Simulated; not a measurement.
Input and command of a calculation (plane waves; scalar-relativistic PAW potentials unless the input names others):

```yaml
crystal:
  lattice:
    - [3.210260854, -2.0054864193, 0.04457833]
    - [3.210260854, 2.0054864193, 0.04457833]
    - [-2.0437406822, 0.0, 6.9094238816]
  atoms:
    - { symbol: Ca, position: [0.1672373328, 0.8327626672, 0.75] }
    - { symbol: Ca, position: [0.8327626672, 0.1672373328, 0.25] }
    - { symbol: C, position: [0.4253339093, 0.1470546398, 0.5611358307] }
    - { symbol: C, position: [0.8529453602, 0.5746660907, 0.9388641693] }
    - { symbol: C, position: [0.1470546398, 0.4253339093, 0.0611358307] }
    - { symbol: C, position: [0.5746660907, 0.8529453602, 0.4388641693] }
basis:
  ecutwfc: 420
kpoints:
  mp_grid: { grid: [8, 8, 4] }
hamiltonian:
  xc: lda
  hubbard: { sites: [{ species: Ca, l: f, u_eff: 30.0 }] }
scf:
  occupations: { method: gaussian, width: 0.02 }
  max_iter: 60
output:
  forces: true
  eigenvalues: true
  stress: true
```

```bash
dft run input.yaml --threads 1 --pin off --max-ram 2560MiB --backend cpu --events-out ev --progress --plain --runs-dir out
```

Question: What is wrong with this input?

Answer: The program refuses it, because of a U on a shell that isn't there (hamiltonian.hubbard: not typed → {"sites": [{"species": "Ca", "l": "f", "u_eff": 30.0}]}). Without that key it is accepted.

Abridged log:
```
Error: inconsistent input (hamiltonian.hubbard.sites[].l, hamiltonian.hubbard.sites[].shell): the file of Ca doesn't list 4f, and it can't be added: PBE doesn't bind the shell 4f of the free atom, whose level lies at +0.99 eV. Type an atom or ion with it (hamiltonian.pseudopotentials.projection_atoms), take another file or name another shell
```